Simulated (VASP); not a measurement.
# HfH2 (I4/mmm) in VASP: further runs, part 2 of 2

VASP 6.6.1. Earlier steps stand in the parts before.

## Step 3: Single point, PBE

INCAR

```
SYSTEM = HfH2
PREC     = Accurate       ! precision mode
ENCUT    = 520            ! plane-wave cutoff, eV
EDIFF    = 1E-6           ! SCF threshold, eV
ISMEAR   = 0              ! smearing method
SIGMA    = 0.1            ! smearing width, eV
LREAL    = .FALSE.        ! projectors in reciprocal space
LASPH    = .TRUE.         ! aspherical terms in the spheres
NELM     = 100            ! most SCF steps
ALGO     = Normal         ! electronic algorithm
ISIF     = 2              ! what is computed and relaxed
LWAVE    = .FALSE.        ! write WAVECAR
LCHARG   = .FALSE.        ! write CHGCAR
GGA      = PE             ! functional
NBANDS   = 13             ! bands
```

KPOINTS

```
Automatic mesh
0
G
  6 6 6
  0 0 0
```

POSCAR

```
HfH2
1.0
   -1.7390000000      1.7390000000      2.1805000000
    1.7390000000     -1.7390000000      2.1805000000
    1.7390000000      1.7390000000     -2.1805000000
Hf H
1 2
Direct
    0.0000000000      0.0000000000      0.0000000000
    0.7500000000      0.2500000000      0.5000000000
    0.2500000000      0.7500000000      0.5000000000
```

Potentials or basis: VASP PAW PBE potentials, release 64 (Hf_pv, H).

Command:

```console
cat potpaw_PBE.64/Hf_pv/POTCAR potpaw_PBE.64/H/POTCAR > POTCAR
mpirun -np 1 vasp_std > vasp.out
```

OUTCAR:

```text
SYSTEM = HfH2
   PREC = Accurate
   ENCUT = 520
   EDIFF = 1E-6
   ISMEAR = 0
   LREAL = .FALSE.
   LASPH = .TRUE.
   NELM = 100
   ISIF = 2
   GGA = PE

 ion  position               nearest neighbor table
   1  0.000  0.000  0.000-   2 2.05   3 2.05   2 2.05   3 2.05   2 2.05   3 2.05   2 2.05   3 2.05

   2  0.750  0.250  0.500-   1 2.05   1 2.05   1 2.05   1 2.05
   3  0.250  0.750  0.500-   1 2.05   1 2.05   1 2.05   1 2.05

  LATTYP: Found a body centered tetragonal cell.
 ALAT       =     3.4780000000
 C/A-ratio  =     1.2538815411

  Lattice vectors:

 A1 = (  -1.7390000000,   1.7390000000,   2.1805000000)
 A2 = (   1.7390000000,  -1.7390000000,   2.1805000000)
 A3 = (   1.7390000000,   1.7390000000,  -2.1805000000)

Analysis of symmetry for initial positions (statically):
=====================================================================
 Subroutine PRICEL returns:
 Original cell was already a primitive cell.

 Routine SETGRP: Setting up the symmetry group for a
 body centered tetragonal supercell.

 Subroutine GETGRP returns: Found 16 space group operations
 (whereof 16 operations were pure point group operations)
 out of a pool of 16 trial point group operations.

The static configuration has the point symmetry D_4h.

Analysis of symmetry for dynamics (positions and initial velocities):
=====================================================================
 Subroutine PRICEL returns:
 Original cell was already a primitive cell.

 Routine SETGRP: Setting up the symmetry group for a
 body centered tetragonal supercell.

 Subroutine GETGRP returns: Found 16 space group operations
 (whereof 16 operations were pure point group operations)
 out of a pool of 16 trial point group operations.

The dynamic configuration has the point symmetry D_4h.

 Subroutine INISYM returns: Found 16 space group operations
 (whereof 16 operations are pure point group operations),
 and found     1 'primitive' translations

----------------------------------------------------------------------------------------
[... 128 lines left out ...]
  energy-cutoff  :      520.00
  volume of cell :       26.38
 maximum number of plane-waves:       740
   NGX = 13   NGY = 13   NGZ = 13

 number of electron      12.0000000 magnetization

 Free energy of the ion-electron system (eV)
  ---------------------------------------------------
  ext. energy  EPLUGINS =         0.00000000
  ---------------------------------------------------
  free energy    TOTEN  =       -18.13590108 eV

  energy without entropy =      -18.13114962  energy(sigma->0) =      -18.13352535

 E-fermi :   5.4418     XC(G=0): -11.3997

 val. band max:        5.4345217927   @ k =  -0.1667  -0.1667   0.1667
 cond. band min:       5.4843707799   @ k =  -0.1667   0.3333   0.1667
 fundamental gap:      0.0498489872
 Fermi energy:         5.4417719883

 k-point     1 :       0.0000    0.0000    0.0000
  band No.  band energies     occupation
      1     -25.6292      2.00000
      2     -25.6292      2.00000
      3     -25.5844      2.00000
      4      -5.9109      2.00000
      5       3.9394      2.00000
      6       4.9261      2.00000
      7       4.9261      2.00000
      8       5.7450      0.00002
      9       7.2401      0.00000
     10       8.5670      0.00000
     11      16.6106      0.00000
     12      17.2261      0.00000
     13      17.2261      0.00000
[... 354 lines left out ...]
  band No.  band energies     occupation
      1     -25.9731      2.00000
      2     -25.7547      2.00000
      3     -25.7034      2.00000
      4      -3.3036      2.00000
      5      -0.5528      2.00000
      6       5.5200      0.26832
      7       5.6028      0.02280
      8       7.2399      0.00000
      9       8.9473      0.00000
     10      12.3410      0.00000
     11      14.1141      0.00000
     12      15.3305      0.00000
     13      17.6149      0.00000

 [... further k-points ...]

------------------------ aborting loop because EDIFF is reached ----------------------------------------

  FORCE on cell =-STRESS in cart. coord.  units (eV):
  Direction    XX          YY          ZZ          XY          YZ          ZX
  --------------------------------------------------------------------------------------
  -------------------------------------------------------------------------------------
  Total       -0.0986759     -0.0986759     -0.3894434      0.0000000     -0.0000000      0.0000000
  in kB       -5.9938590     -5.9938590    -23.6559098      0.0000000     -0.0000000      0.0000000
  external PRESSURE =     -11.8812093 kB  Pullay stress =       0.0000000 kB

 VOLUME and BASIS-vectors are now :
 -----------------------------------------------------------------------------
  energy-cutoff  :      520.00
  volume of cell :       26.38
      direct lattice vectors                 reciprocal lattice vectors
    -1.739000000  1.739000000  2.180500000     0.000000000  0.287521564  0.229305205
     1.739000000 -1.739000000  2.180500000     0.287521564  0.000000000  0.229305205
     1.739000000  1.739000000 -2.180500000     0.287521564  0.287521564  0.000000000

 POSITION                                       TOTAL-FORCE (eV/Angst)
 -----------------------------------------------------------------------------------
      0.00000      0.00000      0.00000        -0.000000      0.000000      0.000000
     -0.00000      1.73900      1.09025        -0.000000      0.000000      0.000000
      1.73900     -0.00000      1.09025         0.000000     -0.000000     -0.000000
 -----------------------------------------------------------------------------------
    total drift:                               -0.000000      0.000000      0.000000

  FREE ENERGIE OF THE ION-ELECTRON SYSTEM (eV)
  ---------------------------------------------------
  free  energy   TOTEN  =       -18.1359010805 eV

  energy  without entropy=      -18.1311496240  energy(sigma->0) =      -18.13352535
```

stdout:

```text
POSCAR found type information on POSCAR HfH
 POSCAR found :  2 types and       3 ions
 scaLAPACK will be used
 LDA part: xc-table for (Slater+PW92), standard interpolation
 POSCAR, INCAR and KPOINTS ok, starting setup
 FFT: planning ... GRIDC
 FFT: planning ... GRID_SOFT
 FFT: planning ... GRID
 WAVECAR not read
 entering main loop
```

Run time: 4.9 s. Hardware: 1 thread of Intel Xeon Platinum 8488C (Sapphire Rapids), shared host; peak memory 0.14 GiB.

Results:

| Property | Result |
| --- | --- |
| Free energy | -18.1359 eV |
| Pressure | -1.2 GPa |
| Band gap on the k mesh | none (metal or under the smearing width) |

Stress tensor (GPa, compression positive):
```
-0.60  0.00  0.00
 0.00 -0.60  0.00
 0.00  0.00 -2.37
```

Caveat: the k mesh is coarse (spacing up to 0.43 Å⁻¹), so the values aren't converged.
